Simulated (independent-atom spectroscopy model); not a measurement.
**Data sheet for SrGaSiH from an independent-atom model**

Density 4.074 g/cm³ (from a cell in the Crystallography Open Database); formula mass 186 g/mol; mass fractions Sr 47.0 %, Ga 37.4 %, Si 15.1 %, H 0.5 %.

**Photoelectron survey.** Simulated survey. Each area is atoms × Dirac-Hartree-Slater cross section × dipole angular factor (unpolarised light) × TPP-2M mean free path, with flat transmission and tabulated elemental binding energies, so there are no chemical shifts. The TPP-2M gap parameter is set to 0, which shortens the paths if the solid is an insulator. Listed are full shells bound by more than 14 eV, with kinetic energy above 150 eV and area above 1 % of the strongest (a doublet is listed only if both partners pass the cuts on binding and kinetic energy, and then whole if its stronger partner passes 1 %); Auger lines and the 2s levels of N, O and F are left out, and shallow levels are bands in real solids.

Conditions: photon energy 1486.7 eV, 90° between source and analyser.

Peaks as binding energy (eV) (assignment, relative intensity): 18.7 (Ga 3d, 13.2), 20.1 (Sr 4p3/2, 7.0), 21.6 (Sr 4p1/2, 3.6), 38.9 (Sr 4s, 4.2), 99.2 (Si 2p3/2, 6.3), 99.8 (Si 2p1/2, 3.2), 100.0 (Ga 3p3/2, 27.5), 103.5 (Ga 3p1/2, 14.2), 134.2 (Sr 3d5/2, 35.1), 136.0 (Sr 3d3/2, 24.2), 149.7 (Si 2s, 13.1), 159.5 (Ga 3s, 15.5), 270.0 (Sr 3p3/2, 52.2), 280.3 (Sr 3p1/2, 26.6), 358.7 (Sr 3s, 22.7), 1116.4 (Ga 2p3/2, 100.0), 1143.2 (Ga 2p1/2, 48.8), 1299.0 (Ga 2s, 21.0).

**Photon attenuation.** Mixture-rule values, computed from tabulated elemental coefficients (Elam et al. 2002): photoabsorption, coherent and incoherent scattering.

```
hν (keV)  μ/ρ (cm²/g)  half-value layer (mm)  photo (%)  coherent (%)  incoherent (%)
    1.68         1981               0.000859       99.8           0.2             0.0
   8.048        85.94                 0.0198       97.6           2.4             0.1
      10        47.38                 0.0359       96.4           3.4             0.2
    25.9        22.64                 0.0751       97.4           2.1             0.5
      50        3.712                  0.458       92.0           4.6             3.5
   59.54        2.307                  0.738       89.0           5.5             5.6
      70        1.498                   1.14       85.1           6.4             8.6
   122.1       0.3988                   4.27       60.9           9.0            30.2
     511      0.08358                   20.4        4.8           2.8            92.4
   661.7      0.07274                   23.4        2.9           1.9            95.2
```

**X-ray optical constants.** Computed refractive index n = 1 − δ + iβ (Henke tables, independent atoms, no near-edge structure). The attenuation length counts photoabsorption alone, and no critical angle is given where β exceeds 0.3 δ.

```
hν (eV)          δ          β  attenuation length (μm)  critical angle (°)
    119  7.666e-03  1.346e-02                   0.0616                   –
    170  6.396e-03  1.034e-02                   0.0562                   –
  392.4  3.367e-03  1.969e-03                    0.128                   –
    530  2.074e-03  8.079e-04                    0.230                   –
    723  1.158e-03  2.996e-04                    0.456                2.76
 2984.3  8.447e-05  1.643e-05                     2.01               0.745
 6930.3  1.572e-05  7.311e-07                     19.5               0.321
 9251.7  8.660e-06  2.455e-07                     43.4               0.238
12398.4  4.855e-06  2.321e-07                     34.3               0.179
```

The total electron density is 1.11 per Å³.

**Core-loss edges.** Simulated for a thin specimen: atoms × partial cross section (first Born approximation, Dirac-Hartree-Slater continuum), single scattering, no white lines or giant resonances. Listed are K, p, d and f edges from 35 to 3200 eV; where a pair is split by more than 0.35 of the window only the lower edge is given, and overlap of windows is ignored.

Conditions: 300 keV beam, collection semi-angle 50 mrad, window 100 eV.

```
edge (eV)  assignment  relative intensity  cross section (b)
       99     Si L2,3               100.0              82300
      100     Ga M2,3                20.7              17000
      134     Sr M4,5                65.9              54200
      270     Sr M2,3                 7.8               6430
     1116     Ga L2,3                 1.6               1280
     1839        Si K                0.16                134
     1940       Sr L3                0.32                260
```
